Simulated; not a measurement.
# As: the effect of functional

Crystal: As.

```xyz
4
Lattice="1.8608 -5.6079 0.0000 1.8608 5.6079 0.0000 0.0000 0.0000 4.5577" Properties=species:S:1:pos:R:3 pbc="T T T"
As    1.8608    1.2337    2.5523
As    1.8608   -4.3741    4.2842
As    1.8608   -1.2337    2.0054
As    1.8608    4.3741    0.2735
```

This isn't the form of As at room conditions, which is rhombohedral.

The cell isn't the ideal one: volume scaled by 1.06.

Alike in all runs:

| Item | Value |
| --- | --- |
| Program | unnamed code |
| Task | single point |
| Potentials or basis | all-electron LAPW, scalar-relativistic |
| Cutoff | 261 eV (chosen from the basis error) |
| Basis error allowed | 0.002 eV/atom |
| k mesh | 8 × 8 × 6 |
| Occupations | fermi-dirac, width 0.05 eV |
| Spin | no spin polarisation |

Question: One run gave: gap on the mesh 0.11 eV; pressure -3.9 GPa; largest force 0.47 eV/Å. Which functional did it use?
A. LDA
B. PBEsol
C. r2SCAN

Answer: B.

```tsv
functional	gap on the mesh (eV)	pressure (GPa)	largest force (eV/Å)
LDA	0.11	-5.3	0.57
PBEsol	0.11	-3.9	0.47
r2SCAN	0.12	-2.5	0.76
```

A k mesh can miss the band edges.

Wall times with 4 atoms in the input: LDA single point, 50 s; r2SCAN single point, 59 s; PBEsol single point, 60 s. They ran on 2 threads of Arm Neoverse V1. Each time covers all that its run computed. The hosts were shared with other jobs. The program was a development build.
